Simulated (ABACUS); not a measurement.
In2Au:

```
CELL_PARAMETERS angstrom
0.00000 3.25100 3.25100
3.25100 0.00000 3.25100
3.25100 3.25100 0.00000
ATOMIC_POSITIONS crystal
Au 0.00000 0.00000 0.00000
In 0.75000 0.75000 0.75000
In 0.25000 0.25000 0.25000
```

```yaml
Program: ABACUS 3.10.1
Task: single point
Functional: PBEsol
Potentials_or_basis: PseudoDojo NC SR 0.4.1 PBEsol standard
Cutoff: 1034 eV
Density_cutoff: 4136 eV
Basis: plane waves
k_mesh: 7 × 7 × 7
Occupations: fermi-dirac, width 0.05 eV
Spin: no spin polarisation
```

On this cell: pressure 1.7 GPa; largest force zero by symmetry; band gap on the k mesh none (metal or under the smearing width).

The same run follows on a disturbed copy (atoms moved at random, drawn with an rms of 0.05 Å):

```xyz
3
Lattice="0.0000 3.2510 3.2510 3.2510 0.0000 3.2510 3.2510 3.2510 0.0000" Properties=species:S:1:pos:R:3 pbc="T T T"
Au    0.0200    0.0297    0.0156
In    4.9081    4.8397    4.9181
In    1.5866    1.5791    1.6154
```

Q: What changes?

A: The energy (extrapolated to zero smearing) moves by +10.2 meV/atom; pressure 2.0 GPa; largest force 0.514 eV/Å; band gap on the k mesh none (metal or under the smearing width).

Forces on the atoms (eV/Å):
```
Au  -0.200 -0.469 -0.069
In  -0.117  0.186 -0.148
In   0.317  0.283  0.217
```

Stress tensor (GPa, compression positive):
```
2.06 0.76 0.16
0.76 1.83 0.89
0.16 0.89 2.04
```

Cost: of two timed runs behind this (PBEsol single point; inputs of 3 atoms), the shorter took 10 s of wall time and the longer 86 s, on 4 MPI ranks of Intel Xeon 6975P-C (Granite Rapids). Launch command: `OMP_NUM_THREADS=1 mpirun -np 4 abacus > log`. The hosts were shared, so the times are rough.
